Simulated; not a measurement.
What does the program print for the nuclei with this input?

The cell is a Materials Project structure (computed, not necessarily an observed phase), taken as it stands.

```yaml
crystal:
  lattice:
    - [5.439897, 0.0, 0.0]
    - [-0.283297, 5.83174, 0.0]
    - [-1.644443, -1.674355, 6.572934]
  atoms:
    - { symbol: Li, position: [0.207667, 0.455166, 0.619959] }
    - { symbol: V, position: [0.618107, 0.170584, 0.338502] }
    - { symbol: V, position: [0.307478, 0.638241, 0.162466] }
    - { symbol: V, position: [0.980547, 0.015375, 0.971042] }
    - { symbol: O, position: [0.83399, 0.064734, 0.202978] }
    - { symbol: O, position: [0.534646, 0.400812, 0.233471] }
    - { symbol: O, position: [0.311108, 0.951926, 0.151023] }
    - { symbol: O, position: [0.095963, 0.295606, 0.017135] }
    - { symbol: F, position: [0.964204, 0.672799, 0.011763] }
    - { symbol: F, position: [0.866349, 0.309214, 0.571926] }
    - { symbol: F, position: [0.663678, 0.988654, 0.821145] }
    - { symbol: F, position: [0.595336, 0.807181, 0.375214] }
    - { symbol: F, position: [0.394501, 0.212716, 0.510107] }
    - { symbol: F, position: [0.392619, 0.566455, 0.919581] }
    - { symbol: F, position: [0.158273, 0.605272, 0.361933] }
    - { symbol: F, position: [0.092374, 0.884444, 0.752005] }
kpoints:
  mp_grid: { grid: [4, 4, 3] }
scf:
  occupations: { method: fermi_dirac, width: 0.02 }
hamiltonian:
  xc: pbe
  pseudopotentials: { kind: paw }
output:
  forces: true
  stress: true
  populations: true
  efg:
    quadrupole_moments_barn: { Li: -0.0401, V: -0.052, O: -0.02558 }
    contact_densities: true
```

```sh
dft run input.yaml --threads 1 --pin off --max-ram 2560MiB --backend cpu --events-out ev --progress --plain --runs-dir out
```

Of the output, the block on the nuclei alone is shown; the set-up, the SCF iterations, energies, forces and stress are cut. One atom of each set with nearly equal values is shown.

```
--- PAW observables at the nuclei: V_zz in 10²¹ V/m², potentials from the cell's mean, atoms counted from 1 ---
  atom   1  Li V_zz =    +0.080647   η = 0.6868   by run symmetry: allowed   C_q = -0.0782 MHz
            electrostatic potential = -166.212022 V   contact ρ = 94.325001 e/Å³
  atom   2  V  V_zz =    -7.794699   η = 0.2690   by run symmetry: allowed   C_q = +9.8007 MHz
            electrostatic potential = -2682.036247 V   contact ρ = 66015.490930 e/Å³
  atom   3  V  V_zz =    +5.759145   η = 0.6399   by run symmetry: allowed   C_q = -7.2413 MHz
            electrostatic potential = -2680.766150 V   contact ρ = 66013.971729 e/Å³
  atom   4  V  V_zz =    -3.876647   η = 0.9283   by run symmetry: allowed   C_q = +4.8743 MHz
            electrostatic potential = -2681.977513 V   contact ρ = 66015.873967 e/Å³
  atom   5  O  V_zz =    -3.928983   η = 0.4309   by run symmetry: allowed   C_q = +2.4302 MHz
            electrostatic potential = -617.694685 V   contact ρ = 2159.459652 e/Å³
  atom   6  O  V_zz =    +4.835577   η = 0.8969   by run symmetry: allowed   C_q = -2.9909 MHz
            electrostatic potential = -617.221772 V   contact ρ = 2160.137519 e/Å³
  atom   7  O  V_zz =    +3.951956   η = 0.6286   by run symmetry: allowed   C_q = -2.4444 MHz
            electrostatic potential = -617.229819 V   contact ρ = 2158.981958 e/Å³
  atom   8  O  V_zz =    +2.588852   η = 0.2578   by run symmetry: allowed   C_q = -1.6013 MHz
            electrostatic potential = -617.293791 V   contact ρ = 2161.140774 e/Å³
  atom   9  F  V_zz =   +10.338538   η = 0.7274   by run symmetry: allowed
            electrostatic potential = -734.138298 V   contact ρ = 3129.073896 e/Å³
  atom  10  F  V_zz =    +9.592724   η = 0.3853   by run symmetry: allowed
            electrostatic potential = -734.469513 V   contact ρ = 3128.074918 e/Å³
  atom  11  F  V_zz =    +7.470395   η = 0.1575   by run symmetry: allowed
            electrostatic potential = -734.479495 V   contact ρ = 3129.826380 e/Å³
  atom  12  F  V_zz =   +11.457344   η = 0.3714   by run symmetry: allowed
            electrostatic potential = -734.121247 V   contact ρ = 3129.415188 e/Å³
  atom  13  F  V_zz =    +7.636146   η = 0.2539   by run symmetry: allowed
            electrostatic potential = -735.025552 V   contact ρ = 3127.904130 e/Å³
  atom  14  F  V_zz =    +9.543487   η = 0.6347   by run symmetry: allowed
            electrostatic potential = -733.963323 V   contact ρ = 3128.854632 e/Å³
  atom  15  F  V_zz =    +9.272506   η = 0.2044   by run symmetry: allowed
            electrostatic potential = -733.876990 V   contact ρ = 3129.054149 e/Å³
  atom  16  F  V_zz =    +7.728306   η = 0.5139   by run symmetry: allowed
            electrostatic potential = -734.535497 V   contact ρ = 3129.333088 e/Å³
```

The run took 57 s of wall time (57 s of CPU time) and 0.73 GiB at its peak, on 1 thread of Intel Xeon Platinum 8488C (Sapphire Rapids) (x86_64; 32 cores open to the job, memory cap 2.5 GiB, no GPU), a shared host with a load of 0.6 a core.

The largest force is 1.2 eV/Å, so the atoms aren't at the calculated equilibrium and relaxing them would move these values. With these PAW files V_zz is typically within 2 to 3 % of all-electron values, but misses above 10 % occur on Li.
